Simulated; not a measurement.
**CeSiO4: do the settings matter for the field gradients?**

Cell: a structure deposited in the COD.

Space group I4_1/amd:1 (No. 141); a = 6.9564, c = 6.1953 Å.

| site | Wyckoff | site symmetry | x | y | z |
| --- | --- | --- | --- | --- | --- |
| Ce | 4a | -4m2 | 0.0000 | 0.5000 | 0.2500 |
| Si | 4b | -4m2 | 0.5000 | 0.0000 | 0.2500 |
| O | 16h | .m. | 0.5000 | 0.3202 | 0.8239 |

One atom of each set is listed; the run and its k-mesh use a cell of 12 atoms with edges of 5.81, 5.81, 5.81 Å.

Reference run. Method: Kohn–Sham DFT, PBE, plane waves and PAW, scalar-relativistic, 420 eV cutoff, Γ-centred 5×5×5 k-points, Fermi–Dirac smearing 0.02 eV.

Q: The input is changed as follows: `hamiltonian.xc`: pbe → revpbe. What happens to V_zz (10²¹ V/m²) and η?

A: 

```csv
site,V_zz reference,η reference,V_zz changed,η changed
Ce,-2.81,0.00,-2.86,0.00
Si,-2.29,0.00,-2.28,0.00
O,4.73,0.34,4.82,0.38
```

The largest change of V_zz is on O, from 4.73 to 4.82. In per cent, |V_zz| changes by +2 on Ce, 0 on Si, +2 on O (all sites that start above 0.5). SCF iterations: 7 and 9.

On the reference run: At this cell the PBE pressure is 6 GPa, so with PBE the cell would grow if it were relaxed. The largest force is 1.1 eV/Å, so the atoms aren't at the calculated equilibrium and relaxing them would move these values. Without spin–orbit coupling the gradients at and beside Ce can be off by some per cent, at some sites by more.

Time and hardware: of two timed runs behind this (inputs of 12 atoms), the shorter needed 13 s of wall time and the longer 14 s, on one thread of Arm Neoverse V2. Launch command: `dft run input.yaml --threads 1 --pin off --max-ram 2560MiB --backend cpu --events-out ev --progress --plain --runs-dir out`. The hosts were shared, and the program was a development build.
